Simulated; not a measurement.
**LiGaH8N4, one structure, two calculations**

Cell: a computed structure from the Materials Project (it need not be an observed phase), taken as it stands.

Space group P2_1 (No. 4); a = 6.1912, b = 7.9848, c = 6.6005 Å, β = 104.11°.

```csv
site,Wyckoff,site symmetry,x,y,z
Li,2a,1,0.3530,0.0431,0.5969
Ga,2a,1,0.8468,0.8263,0.6352
H5,2a,1,0.2232,0.8607,0.8673
H7,2a,1,0.2339,0.7350,0.6782
H9,2a,1,0.6205,0.8667,0.2686
H11,2a,1,0.8730,0.8076,0.2613
H13,2a,1,0.7058,0.9960,0.8879
H15,2a,1,0.7822,0.1218,0.7260
H17,2a,1,0.6185,0.6445,0.8105
H19,2a,1,0.8598,0.5580,0.8407
N21,2a,1,0.1687,0.8474,0.7086
N23,2a,1,0.7490,0.7899,0.3374
N25,2a,1,0.6987,0.0117,0.7325
N27,2a,1,0.7381,0.6177,0.7317
```

One atom of each set is listed.

First run. The numbers come from a DFT calculation (PBE, plane waves and PAW, scalar-relativistic, 420 eV cutoff, Γ-centred 5×4×5 k-points, Fermi–Dirac smearing 0.02 eV).

| site | V_zz (10²¹ V/m²) | η |
| --- | --- | --- |
| Li | 0.056 | 0.42 |
| Ga | -1.61 | 0.75 |
| H5 | 3.68 | 0.09 |
| H7 | 3.69 | 0.10 |
| H9 | 3.77 | 0.11 |
| H11 | 3.70 | 0.12 |
| H13 | 3.70 | 0.10 |
| H15 | 3.64 | 0.10 |
| H17 | 3.65 | 0.10 |
| H19 | 3.71 | 0.10 |
| N21 | -6.31 | 0.64 |
| N23 | -6.95 | 0.56 |
| N25 | -6.72 | 0.56 |
| N27 | -6.55 | 0.60 |

Second run. The same atoms and settings, except that the functional is LDA.

Problem. Given the first result, estimate the second.

Solution. 

| site | V_zz | η | change of V_zz |
| --- | --- | --- | --- |
| Li | 0.058 | 0.37 | 0.00 |
| Ga | -1.62 | 0.80 | -0.01 |
| H5 | 3.70 | 0.09 | +0.02 |
| H7 | 3.70 | 0.09 | +0.01 |
| H9 | 3.78 | 0.10 | +0.01 |
| H11 | 3.72 | 0.11 | +0.02 |
| H13 | 3.72 | 0.09 | +0.02 |
| H15 | 3.66 | 0.10 | +0.02 |
| H17 | 3.67 | 0.10 | +0.02 |
| H19 | 3.73 | 0.10 | +0.02 |
| N21 | -5.89 | 0.61 | +0.42 |
| N23 | -6.49 | 0.53 | +0.46 |
| N25 | -6.27 | 0.53 | +0.45 |
| N27 | -6.10 | 0.58 | +0.45 |

The largest change of V_zz is on N23, from -6.95 to -6.49. In per cent, |V_zz| changes by +1 on Ga, 0 to +1 on H, -7 on N (all sites that start above 0.5).

For the first run: With these PAW files V_zz is typically within 2 to 3 % of all-electron values, but misses above 10 % occur on Li.
For the second run: The largest force is 0.6 eV/Å, so the atoms aren't at the calculated equilibrium and relaxing them would move these values.

Of two timed runs behind this (inputs of 28 atoms), the shorter needed 94 s of wall time and the longer 1.7 min, on one thread of Intel Xeon Platinum 8375C (Ice Lake). Launch command: `dft run input.yaml --threads 1 --pin off --max-ram 2560MiB --backend cpu --events-out ev --progress --plain --runs-dir out`. The hosts were shared, so the times are rough. The program was a development build.
